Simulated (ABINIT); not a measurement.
Set up this calculation in ABINIT 10.8.3 (patched build), as the native input.

* Task: single point
* Functional: r2SCAN
* Potentials or basis: SG15 NC PBE v1.2
* Cutoff: 1361 eV
* k mesh: 3 × 3 × 3
* Occupations: fermi-dirac, width 0.05 eV
* Spin: no spin polarisation

Crystal: Cu2O (Cuprite).

```
CELL_PARAMETERS angstrom
4.26000 0.00000 0.00000
0.00000 4.26000 0.00000
0.00000 0.00000 4.26000
ATOMIC_POSITIONS crystal
Cu 0.75000 0.25000 0.75000
Cu 0.75000 0.75000 0.25000
Cu 0.25000 0.75000 0.75000
Cu 0.25000 0.25000 0.25000
O 0.50000 0.50000 0.50000
O 0.00000 0.00000 0.00000
```

One way to write it, as run:

run.abi

```
pp_dirpath "./"
pseudos "Cu_ONCV_PBE-1.2.upf, O_ONCV_PBE-1.2.upf"

acell 4.26 4.26 4.26 Angstrom
rprim
     1.0000000000     0.0000000000     0.0000000000
     0.0000000000     1.0000000000     0.0000000000
     0.0000000000     0.0000000000     1.0000000000
ntypat 2
znucl 29 8
natom 6
typat 1 1 1 1 2 2
xcart
     3.1950000000     1.0650000000     3.1950000000
     3.1950000000     3.1950000000     1.0650000000
     1.0650000000     3.1950000000     3.1950000000
     1.0650000000     1.0650000000     1.0650000000
     2.1300000000     2.1300000000     2.1300000000
     0.0000000000     0.0000000000     0.0000000000 Angstrom

ecut 50.0

kptopt 1
ngkpt 3 3 3
nshiftk 1
shiftk 0.0 0.0 0.0

ixc -497498
usekden 1

nband 53
occopt 3
tsmear 0.00183747

nstep 100
tolvrs 1.0e-9

iomode 3
prtwf 0
prteig 0
prtebands 0
prtden 1
prtvha 1
prtvclmb 1
prtpot 1
prtelf 1
```

Potentials or basis: SG15 NC PBE v1.2.

The run is started by

```sh
$ mpirun --bind-to none -np 4 abinit run.abi > log 2>&1
```

It gave:

| Quantity | Value |
| --- | --- |
| Pressure | 0.2 GPa |
| Band gap on the k mesh | 0.67 eV, direct |
| Valence electrons inside the program's atomic spheres | Cu 17.41; O 6.41 |

Caveat: the k mesh is coarse (spacing up to 0.49 Å⁻¹), so the values aren't converged; the potentials were made for another functional, which shifts forces and pressure.

It took 52 s on 4 MPI ranks on AMD EPYC 9R45 96-Core Processor (Zen 5), with other jobs on the host, peak memory 0.48 GiB a rank.
